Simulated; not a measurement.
The system is HfS2.

```
CELL_PARAMETERS angstrom
3.63966 0.00000 0.00000
-1.81983 3.15204 0.00000
0.00000 0.00000 6.05556
ATOMIC_POSITIONS crystal
Hf 0.00000 0.00000 0.00000
S 0.33333 0.66667 0.23605
S 0.66667 0.33333 0.76395
```

The cell is a database's computed one.

```yaml
Program: an electronic-structure code
Task: single point
Functional: PBE
Potentials_or_basis: built-in PAW
Cutoff: "420 eV (not typed: the program's choice for these potentials)"
k_mesh: 8 × 8 × 5
Occupations: fermi-dirac, width 0.05 eV
Spin: no spin polarisation
```

On this cell: pressure 1.9 GPa; largest force 0.216 eV/Å; band gap on the k mesh 1.20 eV, indirect (least direct gap 1.92 eV).

The same run follows on a disturbed copy (atoms moved at random, drawn with an rms of 0.05 Å):

```xyz
3
Lattice="3.6397 0.0000 0.0000 -1.8198 3.1520 0.0000 0.0000 0.0000 6.0556" Properties=species:S:1:pos:R:3 pbc="T T T"
Hf    0.0440   -0.0813    0.0450
S     0.0232    2.0445    1.4418
S     1.7877    1.0224    4.5768
```

Task: What does the disturbed cell give?

Result: The energy moves by +12.8 meV/atom; pressure 0.4 GPa; largest force 0.948 eV/Å; band gap on the k mesh 1.13 eV, indirect (least direct gap 1.93 eV).

Forces in eV/Å, atoms in the order of the input:
```
Hf  -0.097  0.099 -0.938
S   -0.085  0.010  0.350
S    0.182 -0.109  0.588
```

Stress tensor (GPa, compression positive):
```
 0.50  0.09 -0.88
 0.09  0.46  0.39
-0.88  0.39  0.21
```

Caveats: odd divisions of the mesh miss points on the zone boundary, where band edges often lie, so the gap on the mesh can be too wide; spin-orbit coupling is left out, which moves the levels of the heavy elements; this functional lacks dispersion, which binds the layers, so the pressure and a relaxed spacing across them are unreliable (some runs).

A k mesh can miss the band edges.

Timing: of two timed runs behind this (PBE single point; inputs of 3 atoms), the shorter needed 3.2 s of wall time and the longer 24 s, on one thread of Intel Xeon at 2.3 GHz. Launch command: `dft run input.yaml --threads 1 --pin off --max-ram 3584MiB --backend cpu --events-out ev --progress --plain --runs-dir out`. The hosts were shared, and the program was a development build.
